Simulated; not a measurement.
Runs of the program on CuPd. The structure is trigonal, space group R-3m (No. 166). The conventional cell has a = 2.709 Å, b = 2.709 Å, c = 12.657 Å, α = 90.00°, β = 90.00°, γ = 120.00°. Pd (site symmetry -3m) has 6 Cu at 2.63 Å and 6 Pd at 2.71 Å as nearest neighbours. Cu (site symmetry -3m) has 6 Pd at 2.63 Å and 6 Cu at 2.71 Å as nearest neighbours. The cell comes from a database or a generator and needn't be the stable form of this composition.

```csv
task,level,cutoff (eV),pressure (GPa),V0 of scaled cells (Å³/atom),B0 (GPa)
equation of state,PBEsol,-,-,13.10,(b)
equation of state,r2SCAN,-,-,13.36,172
band structure,LDA,286,-9.9,-,-
equation of state,LDA,-,-,12.69,(a)
band structure,PBEsol,286,-4.0,-,-
```

Alike in all rows: potentials or basis all-electron LAPW, scalar-relativistic; no spin polarisation; cell as given; k mesh 11 × 11 × 11; smearing fermi-dirac 0.05 eV; basis error allowed 0.001 eV/atom.

**Question.** Fill in the values left out.

**Answer.** (a) 208; (b) 186.

Caveats: the cell was scaled at fixed shape and fractional positions, which overstates the stiffness of a crystal with free parameters, most of all of layers and chains (some runs).

Runs at the PBE level aren't shown here.

Wall times with 2 atoms in the input: PBEsol band structure, 57 s; LDA band structure, 67 s; LDA equation of state, 5.9 min; PBEsol equation of state, 6.8 min; r2SCAN equation of state, 7.3 min. They ran on one thread of Intel Xeon at 2.7 GHz. Each time covers all that its run computed. The hosts were shared with other jobs. The program was a development build.
